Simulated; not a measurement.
Level of theory: DFT PBE, scalar-relativistic, plane waves, PAW.

Levels along Γ–M–K–Γ–A–L–H–A | L–M | H–K, in eV from the Fermi level, sorted by energy at each point. Points in fractions of the primitive reciprocal vectors: Γ (0.000 0.000 0.000), M (0.500 0.000 0.000), K (0.333 0.333 0.000), A (0.000 0.000 0.500), L (0.500 0.000 0.500), H (0.333 0.333 0.500).
| point | k (1/Å, with 2π) | band 12 | band 13 | band 14 | band 15 | band 16 | band 17 | band 18 |
| --- | --- | --- | --- | --- | --- | --- | --- | --- |
| Γ | 0.000 | -6.01 | -3.73 | -0.14 | 0.19 | 0.54 | 0.54 | 1.08 |
| - | 0.174 | -6.03 | -3.54 | -0.49 | 0.24 | 0.60 | 0.77 | 0.89 |
| - | 0.348 | -6.08 | -3.12 | -0.96 | 0.09 | 0.67 | 0.74 | 0.99 |
| - | 0.522 | -6.17 | -2.68 | -1.32 | -0.28 | 0.76 | 0.98 | 1.35 |
| - | 0.696 | -6.26 | -2.40 | -1.48 | -0.54 | 0.98 | 1.14 | 1.71 |
| - | 0.870 | -6.35 | -2.39 | -1.43 | -0.62 | 1.18 | 1.27 | 2.15 |
| - | 1.044 | -6.41 | -2.50 | -1.33 | -0.58 | 1.17 | 1.56 | 2.63 |
| M | 1.218 | -6.44 | -2.55 | -1.30 | -0.55 | 1.16 | 1.69 | 2.72 |
| - | 1.318 | -6.47 | -2.51 | -1.30 | -0.59 | 1.19 | 1.67 | 2.64 |
| - | 1.419 | -6.57 | -2.39 | -1.32 | -0.70 | 1.25 | 1.60 | 2.48 |
| - | 1.519 | -6.73 | -2.22 | -1.33 | -0.83 | 1.36 | 1.51 | 2.34 |
| - | 1.619 | -6.79 | -2.02 | -1.34 | -0.96 | 1.43 | 1.49 | 2.23 |
| - | 1.720 | -6.77 | -1.86 | -1.33 | -1.07 | 1.38 | 1.60 | 2.17 |
| - | 1.820 | -6.75 | -1.76 | -1.28 | -1.15 | 1.40 | 1.61 | 2.13 |
| K | 1.921 | -6.75 | -1.74 | -1.21 | -1.21 | 1.50 | 1.50 | 2.12 |
| - | 2.122 | -6.76 | -1.79 | -1.34 | -1.14 | 1.29 | 1.78 | 2.06 |
| - | 2.322 | -6.73 | -1.90 | -1.50 | -1.04 | 1.18 | 1.72 | 1.97 |
| - | 2.523 | -6.50 | -2.12 | -1.58 | -0.82 | 1.01 | 1.38 | 1.90 |
| - | 2.724 | -6.28 | -2.48 | -1.45 | -0.46 | 0.79 | 1.04 | 1.68 |
| - | 2.925 | -6.12 | -2.98 | -1.09 | -0.02 | 0.69 | 0.73 | 1.11 |
| - | 3.126 | -6.04 | -3.48 | -0.57 | 0.24 | 0.59 | 0.81 | 0.82 |
| Γ | 3.327 | -6.01 | -3.73 | -0.14 | 0.19 | 0.54 | 0.54 | 1.08 |
| - | 3.420 | -6.02 | -3.67 | -0.25 | 0.31 | 0.53 | 0.53 | 0.98 |
| - | 3.514 | -6.03 | -3.49 | -0.45 | 0.47 | 0.47 | 0.51 | 0.99 |
| - | 3.607 | -6.04 | -3.21 | -0.66 | 0.37 | 0.37 | 0.71 | 1.11 |
| - | 3.700 | -6.05 | -2.87 | -0.88 | 0.27 | 0.27 | 0.89 | 1.31 |
| - | 3.794 | -6.07 | -2.49 | -1.12 | 0.19 | 0.19 | 1.04 | 1.56 |
| - | 3.887 | -6.07 | -2.11 | -1.40 | 0.14 | 0.14 | 1.15 | 1.81 |
| A | 3.981 | -6.08 | -1.83 | -1.64 | 0.12 | 0.12 | 1.19 | 1.89 |
| - | 4.155 | -6.09 | -1.91 | -1.55 | -0.03 | 0.21 | 1.26 | 1.72 |
| - | 4.329 | -6.12 | -2.08 | -1.32 | -0.37 | 0.45 | 1.23 | 1.54 |
| - | 4.503 | -6.18 | -2.18 | -1.06 | -0.71 | 0.77 | 0.91 | 1.52 |
| - | 4.676 | -6.25 | -2.10 | -1.12 | -0.74 | 0.51 | 0.99 | 1.69 |
| - | 4.851 | -6.31 | -1.85 | -1.32 | -0.62 | 0.12 | 1.03 | 2.06 |
| - | 5.024 | -6.35 | -1.62 | -1.35 | -0.57 | -0.19 | 1.01 | 2.48 |
| L | 5.198 | -6.37 | -1.60 | -1.26 | -0.58 | -0.30 | 1.00 | 2.60 |
| - | 5.299 | -6.41 | -1.56 | -1.26 | -0.53 | -0.35 | 1.08 | 2.54 |
| - | 5.399 | -6.54 | -1.44 | -1.26 | -0.46 | -0.40 | 1.26 | 2.38 |
| - | 5.500 | -6.73 | -1.27 | -1.26 | -0.58 | -0.19 | 1.47 | 2.16 |
| - | 5.600 | -6.85 | -1.28 | -1.08 | -0.68 | 0.08 | 1.57 | 1.92 |
| - | 5.701 | -6.84 | -1.29 | -0.92 | -0.73 | 0.41 | 1.49 | 1.69 |
| - | 5.801 | -6.82 | -1.29 | -0.82 | -0.76 | 0.78 | 1.31 | 1.48 |
| H | 5.902 | -6.82 | -1.29 | -0.77 | -0.77 | 1.11 | 1.11 | 1.34 |
| - | 6.102 | -6.84 | -1.32 | -0.85 | -0.78 | 0.82 | 0.90 | 1.74 |
| - | 6.303 | -6.89 | -1.53 | -0.96 | -0.80 | 0.67 | 0.77 | 1.57 |
| - | 6.504 | -6.60 | -1.88 | -0.97 | -0.84 | 0.61 | 0.94 | 1.26 |
| - | 6.705 | -6.34 | -2.12 | -0.98 | -0.80 | 0.65 | 1.13 | 1.18 |
| - | 6.906 | -6.17 | -2.12 | -1.25 | -0.47 | 0.50 | 1.32 | 1.33 |
| - | 7.107 | -6.09 | -1.94 | -1.52 | -0.08 | 0.23 | 1.27 | 1.65 |
| A | 7.308 | -6.08 | -1.83 | -1.64 | 0.12 | 0.12 | 1.19 | 1.89 |
| L | 7.308 | -6.37 | -1.60 | -1.26 | -0.58 | -0.30 | 1.00 | 2.60 |
| - | 7.401 | -6.37 | -1.69 | -1.23 | -0.64 | -0.16 | 1.02 | 2.60 |
| - | 7.494 | -6.38 | -1.88 | -1.21 | -0.68 | 0.11 | 1.10 | 2.58 |
| - | 7.588 | -6.39 | -2.09 | -1.22 | -0.68 | 0.40 | 1.23 | 2.58 |
| - | 7.681 | -6.41 | -2.27 | -1.24 | -0.64 | 0.69 | 1.38 | 2.58 |
| - | 7.775 | -6.42 | -2.42 | -1.27 | -0.59 | 0.93 | 1.53 | 2.61 |
| - | 7.868 | -6.43 | -2.52 | -1.29 | -0.56 | 1.10 | 1.65 | 2.69 |
| M | 7.961 | -6.44 | -2.55 | -1.30 | -0.55 | 1.16 | 1.69 | 2.72 |
| H | 7.961 | -6.82 | -1.29 | -0.77 | -0.77 | 1.11 | 1.11 | 1.34 |
| - | 8.055 | -6.82 | -1.32 | -0.80 | -0.80 | 1.14 | 1.14 | 1.38 |
| - | 8.148 | -6.81 | -1.39 | -0.87 | -0.87 | 1.21 | 1.21 | 1.48 |
| - | 8.242 | -6.79 | -1.49 | -0.97 | -0.97 | 1.30 | 1.30 | 1.63 |
| - | 8.335 | -6.78 | -1.58 | -1.06 | -1.06 | 1.38 | 1.38 | 1.79 |
| - | 8.428 | -6.76 | -1.67 | -1.14 | -1.14 | 1.45 | 1.45 | 1.94 |
| - | 8.522 | -6.75 | -1.72 | -1.20 | -1.20 | 1.49 | 1.49 | 2.06 |
| K | 8.615 | -6.75 | -1.74 | -1.21 | -1.21 | 1.50 | 1.50 | 2.12 |

The cell has space group P-3m1, 3 atoms and 30 electrons in the valence of the PAW potentials, and holds 2 elements, among them Ti; it is relaxed at this level.

Cutoff 420 eV, k mesh 18×18×10. No spin polarisation.

Q: Which material gives these bands?

A: Ti₂O, conventional cell a = 2.979 Å, b = 2.979 Å, c = 4.805 Å, α = 90.00°, β = 90.00°, γ = 120.00°. Other compounds weren't ruled out.

It was relaxed from a cell as deposited in COD.

Wall-clock times with 3 atoms in the input, where recorded: PBE single point, 69 s; PBE cell relaxation, 84 s. They ran on one thread of AMD EPYC 7R43 (Zen 3). Launch command: `dft run input.yaml --threads 1 --pin off --max-ram 2560MiB --backend cpu --events-out ev --progress --plain --runs-dir out`. The times give a sense of scale, and aren't a controlled comparison. The hosts were shared, and the program was a development build.
